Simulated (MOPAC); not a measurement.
# C5H5N (pyridine) at PM6-ORG

We compute a structure relaxation of C5H5N (pyridine). 

Program for the calculation: MOPAC 23.2.5.

7 further runs of the same task are left out: 7 set aside as unsound or not needed.

## (1) Starting point

C5H5N has 11 atoms, charge 0, and is taken as a singlet. SMILES: `c1ccncc1`. All atoms were displaced at random from a relaxed shape. The run starts from this shape.

Bond lengths: C1–C2 1.357 Å, C2–C3 1.391 Å, C3–N4 1.355 Å, N4–C5 1.329 Å, C1–C6 1.370 Å, C5–C6 1.393 Å, C1–H7 1.094 Å, C2–H8 1.098 Å, C3–H9 1.091 Å, C5–H10 1.097 Å, C6–H11 1.067 Å. Some angles: C1–C2–C3 119.0°, C2–C1–C6 120.0°, C2–C3–N4 122.6°, C3–N4–C5 116.5°, N4–C5–C6 124.1°, C1–C6–C5 117.7°, C1–C2–H8 122.9°, C3–C2–H8 118.1°, C2–C1–H7 118.4°, C6–C1–H7 121.5°.

## (2) A geometry optimisation at PM6-ORG

Contents of mol.mop:

```
PRECISE SINGLET GNORM=0.05 GRADIENTS CYCLES=300 DISP PM6-ORG AUX(PRECISION=6) THREADS=1
C5H5N

C     -0.642609    -0.761034    -0.620817
C     -0.427764    -0.960388     0.703655
C      0.359915    -0.052161     1.402546
N      0.904523     1.042682     0.819391
C      0.666509     1.203292    -0.478312
C     -0.124204     0.345991    -1.239533
H     -1.283618    -1.467473    -1.156148
H     -0.832208    -1.822474     1.250192
H      0.576944    -0.161962     2.465903
H      1.088239     2.120610    -0.908470
H     -0.271925     0.543106    -2.277950
```

Started as:

```
mopac mol.mop
```

**Question.** What will come out? Wanted: total energy at the end; dipole moment; HOMO energy; LUMO energy; HOMO–LUMO gap; dispersion energy; heat of formation.

Answer, from the run:

Level: PM6-ORG.

| quantity | value |
| --- | --- |
| total energy at the end | -31.18159 Eh |
| dipole moment | 2.10 D |
| HOMO energy | -10.12 eV |
| LUMO energy | 0.21 eV |
| HOMO–LUMO gap | 10.33 eV |
| dispersion energy | -79.36 kJ/mol |
| heat of formation | 32.6 kcal/mol |

**Reading.** At the final geometry: Bond lengths: C1–C2 1.392 Å, C2–C3 1.398 Å, C3–N4 1.342 Å, N4–C5 1.342 Å, C1–C6 1.392 Å, C5–C6 1.398 Å, C1–H7 1.086 Å, C2–H8 1.084 Å, C3–H9 1.096 Å, C5–H10 1.096 Å, C6–H11 1.084 Å. Some angles: C1–C2–C3 118.4°, C2–C1–C6 119.0°, C2–C3–N4 123.3°, C3–N4–C5 117.6°, N4–C5–C6 123.3°, C1–C6–C5 118.4°, C1–C2–H8 121.0°, C3–C2–H8 120.6°, C2–C1–H7 120.5°, C6–C1–H7 120.5°. The optimisation took 29 steps and changed the energy by -0.102 eV. Experiment gives 2.19 D for the dipole moment (NIST CCCBDB), so the computed value is 0.09 D (4 %) too low. The measured heat of formation at 298 K is 33.6 kcal/mol (CRC Handbook of Chemistry and Physics); the method is off by -0.9 kcal/mol.

**Sources of the measured values.**

NIST CCCBDB quotes, for the gas: dipole moment 2.19 D.

From CRC Handbook of Chemistry and Physics, for the gas at 298.15 K: heat of formation 33.6 kcal/mol.

Timing: the MOPAC run behind this (11 atoms in its input) needed 0.14 s of wall time on one thread of Arm Neoverse N1. The host was shared, so the time is rough.
